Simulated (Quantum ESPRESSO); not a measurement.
# ZrS2 in Quantum ESPRESSO: notebook

Runs on ZrS2. Level: PBE. Tasks: work function.

All numbers are computed with Quantum ESPRESSO 7.5; they aren't measurements. Logs are shortened: lines on timing, memory, paths and dates and some standing lists are left out, and cuts for length are marked.

### 1 The slab as given

The cell holds a slab with vacuum, 6 atoms: a = 3.630 Å, b = 3.630 Å, c = 23.766 Å, α = 90.00°, β = 90.00°, γ = 120.00°.

### 2 Work function, PBE

The input, pw.in:

```
&CONTROL
  calculation = 'scf'
  prefix = 'pwscf'
  outdir = './tmp'
  pseudo_dir = './pseudo'
  tprnfor = .true.
  disk_io = 'low'
/
&SYSTEM
  ibrav = 0
  celldm(1) = 8
  nat = 6
  ntyp = 2
  ecutwfc = 45
  ecutrho = 360
  nbnd = 33
  occupations = 'smearing'
  smearing = 'fd'
  degauss = 0.00367493
/
&ELECTRONS
  conv_thr = 6d-09
  electron_maxstep = 150
  mixing_beta = 0.3
  mixing_mode = 'local-TF'
/
ATOMIC_SPECIES
S     32.0600 s_pbe_v1.4.uspp.F.UPF
Zr    91.2240 zr_pbe_v1.uspp.F.UPF
CELL_PARAMETERS alat
  0.8574630024087  -0.0000000000000   0.0000000000000
 -0.4287315012192   0.7425847428998   0.0000000000000
  0.0000000000000   0.0000000000000   5.6138188470564
ATOMIC_POSITIONS crystal
S      0.6666666667    0.3333333334    0.3155816549
Zr     0.0000000000    0.0000000000    0.3769231546
S      0.3333333333    0.6666666666    0.4382646543
S      0.6666666667    0.3333333334    0.5617353457
Zr     0.0000000000    0.0000000000    0.6230768454
S      0.3333333333    0.6666666666    0.6844183451
K_POINTS automatic
8 8 1 0 0 0
```

The input, pp_density.in:

```
&INPUTPP
  prefix = 'pwscf'
  outdir = './tmp'
  filplot = 'density.dat'
  plot_num = 0
/
&PLOT
  nfile = 1
  filepp(1) = 'density.dat'
  iflag = 3
  output_format = 6
  fileout = 'density.cube'
/
```

The input, pp_potential.in:

```
&INPUTPP
  prefix = 'pwscf'
  outdir = './tmp'
  filplot = 'potential.dat'
  plot_num = 11
/
&PLOT
  nfile = 1
  filepp(1) = 'potential.dat'
  iflag = 3
  output_format = 6
  fileout = 'potential.cube'
/
```

Potentials or basis: GBRV 1.5 PBE.

Run with:

```
$ OMP_NUM_THREADS=1 mpirun -n 2 pw.x -nk 2 -in pw.in > pw.out
$ OMP_NUM_THREADS=1 mpirun -n 1 pp.x -in pp_density.in > pp_density.out
$ OMP_NUM_THREADS=1 mpirun -n 1 pp.x -in pp_potential.in > pp_potential.out
```

pw.out:

```text
This program is part of the open-source Quantum ESPRESSO suite
     for quantum simulation of materials; please cite
[... 13 lines left out ...]
     --------------------
     sticks:   dense  smooth     PW     G-vecs:    dense   smooth      PW
     Sum        1159     583    163               211081    74777   11823

     Using Slab Decomposition

     bravais-lattice index     =            0
     lattice parameter (alat)  =       8.0000  a.u.
     unit-cell volume          =    1830.1630 (a.u.)^3
     number of atoms/cell      =            6
     number of atomic types    =            2
     number of electrons       =        48.00
     number of Kohn-Sham states=           33
     kinetic-energy cutoff     =      45.0000  Ry
     charge density cutoff     =     360.0000  Ry
     scf convergence threshold =      6.0E-09
     mixing beta               =       0.3000
     number of iterations used =            8  local-TF  mixing
     Exchange-correlation= SLA  PW   PBE  PBE
                           (   1   4   3   4   0   0   0)

     celldm(1)=   8.000000  celldm(2)=   0.000000  celldm(3)=   0.000000
     celldm(4)=   0.000000  celldm(5)=   0.000000  celldm(6)=   0.000000

     crystal axes: (cart. coord. in units of alat)
               a(1) = (   0.857463  -0.000000   0.000000 )
               a(2) = (  -0.428732   0.742585   0.000000 )
               a(3) = (   0.000000   0.000000   5.613819 )

     reciprocal axes: (cart. coord. in units 2 pi/alat)
               b(1) = (  1.166231  0.673324 -0.000000 )
               b(2) = (  0.000000  1.346648 -0.000000 )
               b(3) = ( -0.000000 -0.000000  0.178132 )

     PseudoPot. # 1 for S  read from file:
     s_pbe_v1.4.uspp.F.UPF
     Pseudo is Ultrasoft + core correction, Zval =  6.0
     Generated by new atomic code, or converted to UPF format
     Using radial grid of  907 points,  6 beta functions with:
                l(1) =   0
                l(2) =   0
                l(3) =   1
                l(4) =   1
                l(5) =   2
                l(6) =   2
     Q(r) pseudized with  8 coefficients,  rinner =    1.300   1.300   1.300
                                                       1.300   1.300

     PseudoPot. # 2 for Zr read from file:
     zr_pbe_v1.uspp.F.UPF
     Pseudo is Ultrasoft + core correction, Zval = 12.0
     Generated by new atomic code, or converted to UPF format
     Using radial grid of  887 points,  6 beta functions with:
                l(1) =   0
                l(2) =   0
                l(3) =   1
                l(4) =   1
                l(5) =   2
                l(6) =   2
     Q(r) pseudized with  6 coefficients,  rinner =    1.200   1.200   1.200
                                                       1.200   1.200

     atomic species   valence    mass     pseudopotential
     S                 6.00    32.06000     S ( 1.00)
     Zr               12.00    91.22400     Zr( 1.00)

     12 Sym. Ops., with inversion, found

   Cartesian axes

     site n.     atom                  positions (alat units)
         1        S      tau(   1) = (   0.4287315   0.2475282   1.7716182  )
         2        Zr     tau(   2) = (   0.0000000   0.0000000   2.1159783  )
         3        S      tau(   3) = (  -0.0000000   0.4950565   2.4603384  )
         4        S      tau(   4) = (   0.4287315   0.2475282   3.1534805  )
         5        Zr     tau(   5) = (   0.0000000   0.0000000   3.4978405  )
         6        S      tau(   6) = (  -0.0000000   0.4950565   3.8422006  )

     number of k points=    10  Fermi-Dirac smearing, width (Ry)=  0.0037
                       cart. coord. in units 2pi/alat
        k(    1) = (   0.0000000   0.0000000   0.0000000), wk =   0.0312500
        k(    2) = (   0.0000000   0.1683310   0.0000000), wk =   0.1875000
        k(    3) = (   0.0000000   0.3366619   0.0000000), wk =   0.1875000
        k(    4) = (   0.0000000   0.5049929   0.0000000), wk =   0.1875000
        k(    5) = (   0.0000000  -0.6733238   0.0000000), wk =   0.0937500
        k(    6) = (   0.1457789   0.2524964   0.0000000), wk =   0.1875000
        k(    7) = (   0.1457789   0.4208274   0.0000000), wk =   0.3750000
        k(    8) = (   0.1457789   0.5891583   0.0000000), wk =   0.3750000
        k(    9) = (   0.2915578   0.5049929   0.0000000), wk =   0.1875000
        k(   10) = (   0.2915578   0.6733238   0.0000000), wk =   0.1875000

     Dense  grid:   211081 G-vectors     FFT dimensions: (  45,  45, 288)

     Smooth grid:    74777 G-vectors     FFT dimensions: (  30,  30, 192)

     Initial potential from superposition of free atoms

     starting charge      47.9956, renormalised to      48.0000

     negative rho (up, down):  1.199E-01 0.000E+00
     Starting wfcs are   42 randomized atomic wfcs

     Self-consistent Calculation

     iteration #  1     ecut=    45.00 Ry     beta= 0.30
     Davidson diagonalization with overlap
     ethr =  1.00E-02,  avg # of iterations =  2.8

     Threshold (ethr) on eigenvalues was too large:
     Diagonalizing with lowered threshold

     Davidson diagonalization with overlap
     ethr =  7.84E-04,  avg # of iterations =  1.5

     negative rho (up, down):  1.199E-01 0.000E+00

     total energy              =    -295.43403035 Ry
     estimated scf accuracy    <       0.38455083 Ry

     iteration #  2     ecut=    45.00 Ry     beta= 0.30
     Davidson diagonalization with overlap
     ethr =  8.01E-04,  avg # of iterations =  1.0

     negative rho (up, down):  1.213E-01 0.000E+00

     total energy              =    -295.34638389 Ry
     estimated scf accuracy    <       0.21546564 Ry

     iteration #  3     ecut=    45.00 Ry     beta= 0.30
     Davidson diagonalization with overlap
     ethr =  4.49E-04,  avg # of iterations =  2.5

     negative rho (up, down):  1.234E-01 0.000E+00

     total energy              =    -295.38301915 Ry
     estimated scf accuracy    <       0.02167347 Ry

     iteration #  4     ecut=    45.00 Ry     beta= 0.30
     Davidson diagonalization with overlap
     ethr =  4.52E-05,  avg # of iterations =  4.3

     negative rho (up, down):  1.264E-01 0.000E+00

     total energy              =    -295.38087447 Ry
     estimated scf accuracy    <       0.01248594 Ry

     iteration #  5     ecut=    45.00 Ry     beta= 0.30
     Davidson diagonalization with overlap
     ethr =  2.60E-05,  avg # of iterations =  2.6

     negative rho (up, down):  1.250E-01 0.000E+00

     total energy              =    -295.38277305 Ry
     estimated scf accuracy    <       0.00271805 Ry

     iteration #  6     ecut=    45.00 Ry     beta= 0.30
     Davidson diagonalization with overlap
     ethr =  5.66E-06,  avg # of iterations =  5.3
[... 87 lines left out ...]
     iteration # 16     ecut=    45.00 Ry     beta= 0.30
     Davidson diagonalization with overlap
     ethr =  2.77E-09,  avg # of iterations =  2.0

     negative rho (up, down):  1.250E-01 0.000E+00

     total energy              =    -295.38260855 Ry
     estimated scf accuracy    <       0.00000006 Ry

     iteration # 17     ecut=    45.00 Ry     beta= 0.30
     Davidson diagonalization with overlap
     ethr =  1.17E-10,  avg # of iterations =  3.0

     negative rho (up, down):  1.249E-01 0.000E+00

     total energy              =    -295.38260855 Ry
     estimated scf accuracy    <       0.00000002 Ry

     iteration # 18     ecut=    45.00 Ry     beta= 0.30
     Davidson diagonalization with overlap
     ethr =  4.94E-11,  avg # of iterations =  2.0

     negative rho (up, down):  1.249E-01 0.000E+00

     total energy              =    -295.38260855 Ry
     estimated scf accuracy    <       0.00000001 Ry

     iteration # 19     ecut=    45.00 Ry     beta= 0.30
     Davidson diagonalization with overlap
     ethr =  2.25E-11,  avg # of iterations =  2.2

     negative rho (up, down):  1.249E-01 0.000E+00

     End of self-consistent calculation

          k = 0.0000 0.0000 0.0000 (  9413 PWs)   bands (ev):

   -48.4921 -48.4921 -26.5710 -26.5706 -26.4048 -26.4048 -26.4048 -26.4048
   -12.2665 -12.1098 -11.1111 -10.8956  -3.8332  -3.2420  -2.3215  -2.3215
    -2.2989  -2.2989  -0.9835  -0.0475   0.2843   0.2843   0.3616   0.3616
     2.0123   2.0123   2.0319   2.0319   2.8361   3.0708   5.4747   5.4752
     5.6872

          k = 0.0000 0.1683 0.0000 (  9359 PWs)   bands (ev):

   -48.4889 -48.4889 -26.5615 -26.5611 -26.4486 -26.4486 -26.4142 -26.4142
   -12.1031 -11.9484 -11.1219 -10.9275  -3.6394  -3.0867  -2.6820  -2.5048
    -2.2353  -2.2020  -0.6712  -0.6396  -0.4595  -0.1205  -0.0242   0.1259
     2.0671   2.0906   2.5113   2.5242   3.0388   3.3290   4.9889   5.0817
     5.3794

          k = 0.0000 0.3367 0.0000 (  9339 PWs)   bands (ev):

   -48.4811 -48.4811 -26.5548 -26.5548 -26.5359 -26.5357 -26.4367 -26.4366
   -11.6994 -11.5564 -11.1297 -10.9883  -3.3617  -2.9797  -2.8314  -2.5650
    -2.0974  -2.0770  -2.0383  -1.8423  -0.5930  -0.4808  -0.3325  -0.0107
     1.7827   1.8330   3.2056   3.2401   3.4790   3.7218   4.9200   5.2489
     5.4150

          k = 0.0000 0.5050 0.0000 (  9302 PWs)   bands (ev):

   -48.4733 -48.4733 -26.6547 -26.6546 -26.5141 -26.5139 -26.4590 -26.4590
   -11.3942 -11.2984 -10.9750 -10.8818  -3.7051  -3.5647  -2.9473  -2.5834
    -2.1217  -2.1142  -2.0322  -1.7690  -0.9534  -0.7045  -0.5710  -0.4584
     1.4803   1.5769   3.6438   3.6780   3.9106   4.0309   5.6958   5.8729
     5.9543

          k = 0.0000-0.6733 0.0000 (  9324 PWs)   bands (ev):

   -48.4701 -48.4701 -26.6959 -26.6959 -26.5044 -26.5042 -26.4682 -26.4682
   -11.3527 -11.2972 -10.7878 -10.7265  -4.0646  -4.0037  -2.7088  -2.3822
    -2.1656  -2.0766  -2.0190  -1.9192  -1.1509  -0.6789  -0.5975  -0.5307
     1.3629   1.4695   3.8269   3.8323   4.1681   4.1734   5.8475   6.1293
     6.3007

          k = 0.1458 0.2525 0.0000 (  9337 PWs)   bands (ev):

   -48.4834 -48.4834 -26.5452 -26.5449 -26.5175 -26.5174 -26.4349 -26.4349
   -11.8143 -11.6658 -11.1360 -10.9794  -3.3522  -2.9277  -2.8872  -2.5762
    -2.2180  -2.2026  -1.4522  -1.3477  -0.7847  -0.7474  -0.2253   0.0864
     2.3628   2.4303   2.5097   2.5863   3.5162   3.7402   4.9377   5.1460
     5.2034

          k = 0.1458 0.4208 0.0000 (  9335 PWs)   bands (ev):

   -48.4756 -48.4756 -26.6093 -26.6093 -26.5220 -26.5218 -26.4680 -26.4679
   -11.4117 -11.2849 -11.1061 -11.0085  -3.3218  -3.0771  -2.9581  -2.7259
    -2.4125  -2.0670  -1.9239  -1.7207  -1.2345  -1.1088  -0.5124  -0.2914
     2.0717   2.1909   3.0216   3.1694   3.9876   4.0298   5.0170   5.2098
     5.6908

          k = 0.1458 0.5892 0.0000 (  9335 PWs)   bands (ev):

   -48.4701 -48.4701 -26.6725 -26.6724 -26.5051 -26.5050 -26.4921 -26.4921
   -11.2815 -11.2180 -10.8731 -10.8122  -3.7905  -3.7261  -2.9107  -2.6809
    -2.1053  -1.9876  -1.8794  -1.7553  -1.3089  -1.1549  -0.9986  -0.6702
     1.8645   2.0059   3.5831   3.6581   4.0149   4.0299   5.4478   5.5589
     6.4567

          k = 0.2916 0.5050 0.0000 (  9305 PWs)   bands (ev):

   -48.4701 -48.4701 -26.6396 -26.6395 -26.5278 -26.5277 -26.5035 -26.5033
   -11.1490 -11.0524 -11.0192 -10.9843  -3.3301  -3.3073  -3.0814  -2.8599
    -2.2419  -2.0537  -1.8766  -1.7747  -1.7583  -1.5328  -0.8226  -0.7917
     2.5863   2.6148   2.9860   3.2326   3.9562   3.9804   5.1087   5.2592
     6.4015

          k = 0.2916 0.6733 0.0000 (  9304 PWs)   bands (ev):

   -48.4678 -48.4678 -26.6411 -26.6411 -26.5611 -26.5610 -26.4982 -26.4981
   -11.0941 -11.0615 -10.9009 -10.8828  -3.3781  -3.3702  -3.0113  -2.9332
    -2.4355  -2.3334  -1.7158  -1.6758  -1.6546  -1.5476  -1.1011  -1.0707
     2.5625   2.6307   3.4944   3.5956   3.6366   3.7066   5.3835   5.5439
     6.0161

     the Fermi energy is     0.8505 ev

!    total energy              =    -295.38260855 Ry
     estimated scf accuracy    <          1.5E-09 Ry
     smearing contrib. (-TS)   =      -0.00000038 Ry
     internal energy E=F+TS    =    -295.38260817 Ry

     The total energy is F=E-TS. E is the sum of the following terms:
     one-electron contribution =   -1649.49061792 Ry
     hartree contribution      =     829.58289592 Ry
     xc contribution           =     -69.42336433 Ry
     ewald contribution        =     593.94847816 Ry

     convergence has been achieved in  19 iterations

     negative rho (up, down):  1.249E-01 0.000E+00

     Forces acting on atoms (cartesian axes, Ry/au):

     atom    1 type  1   force =     0.00000000    0.00000000   -0.00693250
     atom    2 type  2   force =     0.00000000    0.00000000   -0.00160914
     atom    3 type  1   force =    -0.00000000   -0.00000000    0.00306778
     atom    4 type  1   force =     0.00000000    0.00000000   -0.00306778
     atom    5 type  2   force =     0.00000000   -0.00000000    0.00160914
     atom    6 type  1   force =     0.00000000    0.00000000    0.00693250

     Total force =     0.010960     Total SCF correction =     0.000060

=------------------------------------------------------------------------------=
   JOB DONE.
=------------------------------------------------------------------------------=
```

Run time: 97 s. Hardware: 2 MPI ranks of Intel Xeon 6975P-C (Granite Rapids), shared host; peak memory 0.98 GiB.

What came out:

- Free energy: -4018.8851 eV
- Largest force: 0.178 eV/Å
- Band gap on the k mesh: 1.00 eV, indirect (least direct gap 1.65 eV)
- Ionisation potential of the upper face: 6.36 eV
- Electron affinity of the upper face: 5.36 eV

Forces in eV/Å, atoms in the order of the input:
```
S    0.000  0.000 -0.178
Zr   0.000  0.000 -0.041
S    0.000  0.000  0.079
S    0.000  0.000 -0.079
Zr   0.000  0.000  0.041
S    0.000  0.000  0.178
```

Caveat: ionisation potential and electron affinity come from Kohn-Sham levels, which understate the gap. A hybrid or GW would open this gap; PBE tends to underestimate it.

(Continued in part 2 of 4.)
